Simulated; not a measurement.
CsAu: a sublattice moved along a line

Computed with DFT r2SCAN, scalar-relativistic, plane waves, PAW. Cutoff 500 eV, Γ-centred 6×6×6 k-points, Gaussian smearing of 0.05 eV. Spin–orbit coupling is left out, which can shift energies with elements as heavy as these. No spin polarisation. Energies are free energies at this smearing, counted from the undisturbed cell; pressure is positive in compression.

The undisturbed cell (as given, not relaxed at this level; it stands at 0.2 GPa):

```xyz
2
Lattice="4.2580 0.0000 0.0000 0.0000 4.2580 0.0000 0.0000 0.0000 4.2580" Properties=species:S:1:pos:R:3 pbc="T T T"
Cs    2.1290    2.1290    2.1290
Au    0.0000    0.0000    0.0000
```

Every Cs atom is moved by x along the Cartesian unit vector (-0.577, -0.577, -0.577); the cell and all other atoms stay fixed.

```csv
x (Å),ΔE (meV/cell)
-0.2000,20.4
-0.1000,5.0
0.0000,0.0
0.0250,0.3
0.0500,1.2
0.0750,2.8
0.1250,7.9
0.1500,11.4
0.1750,15.6
```

(1) Predict the force along x on the moved atoms (eV/Å) at each point.

Answers

(1)
```
  x (Å) force along x on the moved atoms (eV/Å)
-0.2000                                     0.21
-0.1000                                     0.10
 0.0000                                     0.00
 0.0250                                    -0.02
 0.0500                                    -0.05
 0.0750                                    -0.08
 0.1250                                    -0.13
 0.1500                                    -0.15
 0.1750                                    -0.18
```

Time and hardware: 8 of the runs behind this (r2SCAN single point; inputs of 2 atoms) took 5.5 to 13 s of wall time each (median 11 s), on one thread of Arm Neoverse V1. Launch command: `dft run input.yaml --threads 1 --pin off --max-ram 2560MiB --backend cpu --events-out ev --progress --plain --runs-dir out`. The hosts were shared, and the program was a development build.
